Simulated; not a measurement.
MnAu (Pm-3m) under compression and expansion

The reference geometry is a structure from the Materials Project; nothing is relaxed.

Functional, mesh and filling: PBE, 9×9×9 k mesh, Fermi–Dirac smearing of 0.03 eV. PAW means the program on its default frozen-core files; LAPW is all-electron LAPW. Site moments are integrated in spheres about the atoms, whose radii differ between the methods.

The reference run was typed so:

```yaml
crystal:
  lattice:
    - [3.20775807, 0.0, 0.0]
    - [0.0, 3.20775807, 0.0]
    - [0.0, 0.0, 3.20775807]
  atoms:
    - { symbol: Mn, position: [0.5, 0.5, 0.5], spin: 4.0 }
    - { symbol: Au, position: [0.0, 0.0, 0.0] }
magnetization:
  spin_polarized: true
kpoints:
  mp_grid: { grid: [9, 9, 9] }
scf:
  occupations: { method: fermi_dirac, width: 0.03 }
  lower_state_search: "off"
hamiltonian:
  xc: pbe
  pseudopotentials: { kind: paw }
output:
  forces: true
  stress: true
  eigenvalues: true
  populations: true
```

Command: `dft run input.yaml --threads 1 --pin off --max-ram 3072MiB --backend cpu --events-out ev --progress --plain --runs-dir out`

The input for «volume scaled by 1.1» by LAPW differs from it in these lines, output keys apart:

```diff
-    - [3.20775807, 0.0, 0.0]
-    - [0.0, 3.20775807, 0.0]
-    - [0.0, 0.0, 3.20775807]
+    - [3.3113048709, 0.0, 0.0]
+    - [0.0, 3.3113048709, 0.0]
+    - [0.0, 0.0, 3.3113048709]
-  pseudopotentials: { kind: paw }
+  pseudopotentials: { kind: all_electron, lapw: { basis_error: 0.001 } }
```

The cell shown is scaled evenly to other volumes, and every spin-polarised run starts from the same moments.

```json
{"V/V₀": "0.72", "Å³/atom": "11.88", "M PAW (μB/cell)": "3.32", "M LAPW (μB/cell)": "3.32", "largest site moment, PAW (μB)": "3.02", "P PAW (GPa)": "86.4", "P LAPW (GPa)": "86.4", "F − F(unpolarised), PAW (meV/atom)": "-139"}
{"V/V₀": "0.8", "Å³/atom": "13.20", "M PAW (μB/cell)": "3.67", "M LAPW (μB/cell)": "–", "largest site moment, PAW (μB)": "3.40", "P PAW (GPa)": "?", "P LAPW (GPa)": "–", "F − F(unpolarised), PAW (meV/atom)": "-339"}
{"V/V₀": "0.85", "Å³/atom": "14.03", "M PAW (μB/cell)": "3.82", "M LAPW (μB/cell)": "3.82", "largest site moment, PAW (μB)": "3.57", "P PAW (GPa)": "29.8", "P LAPW (GPa)": "29.8", "F − F(unpolarised), PAW (meV/atom)": "-463"}
{"V/V₀": "0.9", "Å³/atom": "14.85", "M PAW (μB/cell)": "3.91", "M LAPW (μB/cell)": "3.91", "largest site moment, PAW (μB)": "3.69", "P PAW (GPa)": "16.9", "P LAPW (GPa)": "16.9", "F − F(unpolarised), PAW (meV/atom)": "?"}
{"V/V₀": "0.95", "Å³/atom": "15.68", "M PAW (μB/cell)": "4.06", "M LAPW (μB/cell)": "–", "largest site moment, PAW (μB)": "3.84", "P PAW (GPa)": "8.0", "P LAPW (GPa)": "–", "F − F(unpolarised), PAW (meV/atom)": "-686"}
{"V/V₀": "1", "Å³/atom": "16.50", "M PAW (μB/cell)": "4.16", "M LAPW (μB/cell)": "4.16", "largest site moment, PAW (μB)": "3.96", "P PAW (GPa)": "1.3", "P LAPW (GPa)": "1.3", "F − F(unpolarised), PAW (meV/atom)": "?"}
{"V/V₀": "1.05", "Å³/atom": "17.33", "M PAW (μB/cell)": "4.22", "M LAPW (μB/cell)": "–", "largest site moment, PAW (μB)": "4.04", "P PAW (GPa)": "-4.0", "P LAPW (GPa)": "–", "F − F(unpolarised), PAW (meV/atom)": "-881"}
{"V/V₀": "1.1", "Å³/atom": "18.15", "M PAW (μB/cell)": "4.23", "M LAPW (μB/cell)": "4.23", "largest site moment, PAW (μB)": "4.09", "P PAW (GPa)": "-8.2", "P LAPW (GPa)": "-8.2", "F − F(unpolarised), PAW (meV/atom)": "-965"}
{"V/V₀": "1.18", "Å³/atom": "19.47", "M PAW (μB/cell)": "4.26", "M LAPW (μB/cell)": "4.26", "largest site moment, PAW (μB)": "4.17", "P PAW (GPa)": "-12.5", "P LAPW (GPa)": "-12.5", "F − F(unpolarised), PAW (meV/atom)": "-1084"}
```

**Question.** Give the missing entry: row "0.9", column "F − F(unpolarised), PAW (meV/atom)".

**Answer.** -578.

**Question.** What belongs in the row "0.8", column "P PAW (GPa)"?

**Answer.** 46.6.

**Question.** What belongs in the row "1", column "F − F(unpolarised), PAW (meV/atom)"?

**Answer.** -786.

The moments survive down to the smallest volume, V/V₀ = 0.72 at 86 GPa, where the largest is 3.02 μB.

**Question.** How fast does the largest site moment change with volume about V₀?

**Answer.** d ln m/d ln V ≈ ln(4.043/3.843)/ln(1.05/0.95) = 0.51. Wider spacing narrows the bands and raises the moment.

**Question.** Fit a third-order Birch–Murnaghan equation to the PAW pressures of the magnetic runs between 0.85 and 1.11 V₀. What are the zero-pressure volume and bulk modulus, and what do the unpolarised runs give?

**Answer.** V = 16.65 Å³/atom (1.009 V₀), B = 114 GPa, B′ = 4.8, with a worst miss of 0.35 GPa. The unpolarised pressures, 6.5, -4.6, -12.4, -17.8, -21.4, -23.8 GPa at V/V₀ = 0.85, 0.9, 0.95, 1, 1.05, 1.1, give 14.48 Å³/atom and 192 GPa, so the moments change the volume by +15.0 %. Cell shape and inner coordinates are held, so these aren't the relaxed crystal's values unless symmetry fixes them.

 The runs typed with the search for lower states off end where their start leads. Spin–orbit coupling is left out although heavy atoms are present. The magnetic state is the one that this cell and start allow. It needn't be the compound's measured order, which may need a larger cell or be absent.

Time and hardware: 24 timed runs behind this (inputs of 2 atoms) took 0.97 to 28 s of wall time each (median 3.5 s), on one thread of Intel Xeon Platinum 8375C (Ice Lake). The hosts were shared with other jobs. The program was a development build.
